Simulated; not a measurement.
Theory: DFT PBE, scalar-relativistic, plane waves, PAW. Cutoff 420 eV, Γ-centred meshes of about 0.25 Å⁻¹ or finer for metals and 0.3 Å⁻¹ for insulators (2π included), Gaussian smearing. Collinear spin where magnetic atoms keep a moment. Cell and atoms relax within the symmetry of the start, first on a coarse mesh.

One candidate of a structure search for MoIr₃ was a random cell (R-3m), with a guessed size:

Space group R-3m:H (No. 166). a = 5.282 Å, b = 5.282 Å, c = 7.401 Å, α = 90.00°, β = 90.00°, γ = 120.00°
```csv
atom,site,symmetry,x,y,z
Mo,3b,-3m,0.3333,0.6667,0.1667
Ir,9d,.2/m,0.1667,0.3333,0.8333
```

Q: What does it relax into?

A: It goes from R-3m at 14.9 Å³/atom to Pm-3m at 14.7 Å³/atom, with no moments, and is of the Cu3Au (L1_2) type. Conventional cell: a = 3.887 Å. Mo is surrounded by 12 Ir at 2.75 Å; around Ir lie 4 Mo at 2.75 Å and 8 Ir at 2.75 Å.

```yaml
crystal:
  lattice:
    - [3.88663, 0.00000, 0.00000]
    - [0.00000, 3.88663, 0.00000]
    - [0.00000, 0.00000, 3.88663]
  atoms:
    - { symbol: Mo, position: [0.50000, 0.50000, 0.50000] }
    - { symbol: Ir, position: [0.00000, 0.50000, 0.00000] }
    - { symbol: Ir, position: [0.00000, 0.00000, 0.50000] }
    - { symbol: Ir, position: [0.50000, 0.00000, 0.00000] }
```

Q: How far does this end lie above the lowest MoIr₃ cell of the search, and what is that cell?

A: It lies 68 meV/atom above the lowest cell, into which a cell as deposited in COD also relaxes. That cell is of the Ni3Sn (D0_19) type. Space group P6_3/mmc (No. 194), hexagonal, a = 5.537 Å, c = 4.412 Å. Mo is surrounded by 12 Ir at 2.73–2.77 Å; around Ir lie 8 Ir at 2.72–2.77 Å and 4 Mo at 2.73–2.77 Å. Counting all near atoms (those within 1.25 times the shortest distance at each site), the guess's end and the lowest cell both have Mo 12, Ir 12. The lowest cell has 14.6 Å³/atom and no gap on its mesh; the guess's end has none either. The guess's end came back after random moves of its atoms, so it may be a metastable form.

These runs have no spin–orbit coupling, which can matter for Ir. Trial moments fell under 0.15 μB along the way in Pm-3m; another start might hold them. Forms with larger cells weren't tried and may lie lower. Some candidate types were left out of the draw beforehand, so a known form may be missing.

Wall-clock times, where recorded: PBE single point (4 atoms), 3.6 s; PBE cell relaxation (4 runs, 4 to 8 atoms), 8.2 to 50 s each. They ran on one thread of Intel Xeon Platinum 8488C (Sapphire Rapids). Launch command: `dft run input.yaml --threads 1 --pin off --max-ram 2560MiB --backend cpu --events-out ev --progress --plain --runs-dir out`. Each time covers all that its run computed. The hosts were shared, and the program was a development build.
